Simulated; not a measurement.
Crystal: Ti.

```
CELL_PARAMETERS angstrom
2.95000 0.00000 0.00000
-1.47500 2.55477 0.00000
0.00000 0.00000 4.68000
ATOMIC_POSITIONS crystal
Ti 0.66667 0.33333 0.75000
Ti 0.33333 0.66667 0.25000
```

Base run:

| Quantity | Value |
| --- | --- |
| Program | unnamed code |
| Functional | PBE |
| Potentials or basis | all-electron LAPW, scalar-relativistic |
| Cutoff | 220 eV (chosen from the basis error) |
| Basis error allowed | 0.001 eV/atom |
| k mesh | 10 × 10 × 6 |
| Occupations | fermi-dirac, width 0.05 eV |
| Spin | no spin polarisation |

Its results: pressure -1.5 GPa.

The run is repeated on the same cell with these changes: functional from PBE to r2SCAN. What comes out?

Pressure -2.1 GPa.

Run times: of two timed runs behind this (inputs of 2 atoms), the shorter needed 9.1 s of wall time and the longer 12 s, on one thread of AMD EPYC 7R43 (Zen 3). The hosts were shared with other jobs. The program was a development build.
